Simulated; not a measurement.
FePt (Tetraferroplatinum):

```
Pt Fe
1.0
     2.72350    0.00000    0.00000
     0.00000    2.72350    0.00000
     0.00000    0.00000    3.72000
Pt Fe
1 1
Direct
  0.50000 0.50000 0.50000
  0.00000 0.00000 0.00000
```

Base run:

```yaml
Program: an electronic-structure code
Functional: r2SCAN
Potentials_or_basis: all-electron LAPW, scalar-relativistic
Cutoff: 282 eV
Density_cutoff: 1128 eV
Basis_error_allowed: 0.001 eV/atom
k_mesh: 10 × 10 × 7
Occupations: fermi-dirac, width 0.05 eV
Spin: collinear spin, ferromagnetic start
Starting_moments: "[0.0, 3.0] μB"
```

Its results: pressure 2.4 GPa; net moment 3.60 μB per cell; site moments Pt +0.40; Fe +3.30 μB.

Task: After a change of settings the same cell gave: pressure -12.7 GPa; net moment 3.22 μB per cell; site moments Pt +0.37; Fe +2.88 μB. Which change was it?
A. functional from r2SCAN to PBE; occupations from fermi-dirac, width 0.05 eV to gaussian, width 0.025 eV
B. functional from r2SCAN to LDA
C. functional from r2SCAN to RPBE
D. functional from r2SCAN to revPBE

Result: B.

Not every run made on this cell is shown here.

Time and hardware: 15 timed runs behind this (inputs of 2 atoms) needed 41 s to 1.8 min of wall time each (median 48 s), on 2 threads of various Arm Neoverse and Intel Xeon processors. The hosts were shared, and the program was a development build.
